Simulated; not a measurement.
Runs of the program on MnBr2. It takes space group P-3m1 (No. 164, trigonal). The conventional cell has a = 3.820 Å, b = 3.820 Å, c = 6.190 Å, α = 90.00°, β = 90.00°, γ = 120.00°. Br (site symmetry 3m) is surrounded by 3 Mn at 2.69 Å. Around Mn (site symmetry -3m) lie 6 Br at 2.69 Å.

| level | U | hubbard projectors | double counting | gap on the mesh (eV) | pressure (GPa) | moment (μB) | largest force (eV/Å) |
| --- | --- | --- | --- | --- | --- | --- | --- |
| PBEsol | - | - | - | 1.36 | -1.4 | 5.00 | 0.40 |
| PBEsol+U | Mn d U = 5 eV | ortho-atomic (the default) | fll (the default) | 3.24 | 0.8 | 5.00 | 0.12 |
| PBEsol+U | Mn d U = 1 eV | ortho-atomic (the default) | fll (the default) | (a) | -1.0 | 5.00 | 0.34 |
| PBEsol+U | Mn d U = 6 eV | ortho-atomic (the default) | fll (the default) | 3.29 | (b) | 5.00 | 0.07 |
| PBEsol+U | Mn d U = 4 eV | ortho-atomic (the default) | fll (the default) | 3.18 | 0.4 | 5.00 | 0.17 |

Alike in all rows: task band structure; potentials or basis built-in PAW; spin collinear, ferromagnetic start; cell as given; k mesh 8 × 8 × 5; cutoff (eV) 420; smearing fermi-dirac 0.05 eV.

Problem. Fill in the values left out.

Solution. (a) 1.90; (b) 1.2.

Caveats: the cell's inner coordinates are idealised or old, which leaves forces on the atoms; this functional lacks dispersion, which binds the layers, so the pressure and a relaxed spacing across them are unreliable; the PAW data sets come from PBE, with cores solved anew for the run's functional, which leaves a small shift of forces and pressure; the magnetic or orbital state may not be the lowest (some runs).

A k mesh can miss the band edges, and the runs leave out spin-orbit coupling on Br.

Wall time of the runs with 3 atoms in the input: PBEsol+U band structure (4 runs), 13 to 18 s each; PBEsol band structure, 16 s. They ran on 2 threads of Arm Neoverse V1. Launch command: `dft run input.yaml --threads 2 --pin off --max-ram 5632MiB --backend cpu --events-out ev --progress --plain --runs-dir out`. The times give a sense of scale, and aren't a controlled comparison. The hosts were shared, and the program was a development build.
